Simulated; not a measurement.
# WO₃: field gradients at two levels of theory

Cell: a COD entry whose atoms were relaxed with PBE, the cell held.

Space group P2_1/c (No. 14); a = 5.2610, b = 5.1280, c = 7.6500 Å, β = 92.05°.

```csv
site,Wyckoff,site symmetry,x,y,z
W,4e,1,0.2550,0.2630,0.2863
O5,4e,1,0.9584,0.0443,0.2083
O9,4e,1,0.4494,0.9542,0.2084
O13,4e,1,0.2519,0.3343,0.0077
```

One atom of each set is listed.

First run. All values are calculated (DFT, PBE, plane waves and PAW, scalar-relativistic, 420 eV cutoff, Γ-centred 4×4×3 k-points, Fermi–Dirac smearing 0.02 eV), not measured.

```tsv
site	V_zz (10²¹ V/m²)	η
W	14.67	0.37
O5	3.84	0.42
O9	4.32	0.12
O13	2.56	0.18
```

Second run. The same atoms and settings, except that spin–orbit coupling is included (fully relativistic PAW files).

**Question.** Given the first result, estimate the second.

**Answer.** 

| site | V_zz | η | change of V_zz |
| --- | --- | --- | --- |
| W | 14.56 | 0.37 | -0.11 |
| O5 | 3.92 | 0.41 | +0.08 |
| O9 | 4.39 | 0.12 | +0.07 |
| O13 | 2.61 | 0.18 | +0.05 |

The largest change of V_zz is on W, from 14.67 to 14.56. In per cent, |V_zz| changes by -1 on W, +2 on O (all sites that start above 0.5).

For the first run: At this cell the principal stresses reach 5 GPa in size with PBE, which can matter for small gradients.

Of two timed runs behind this (inputs of 16 atoms), the shorter took 99 s of wall time and the longer 4.1 min, on one thread of Arm Neoverse V2. Launch command: `dft run input.yaml --threads 1 --pin off --max-ram 3072MiB --backend cpu --events-out ev --progress --plain --runs-dir out`. The hosts were shared, and the program was a development build.
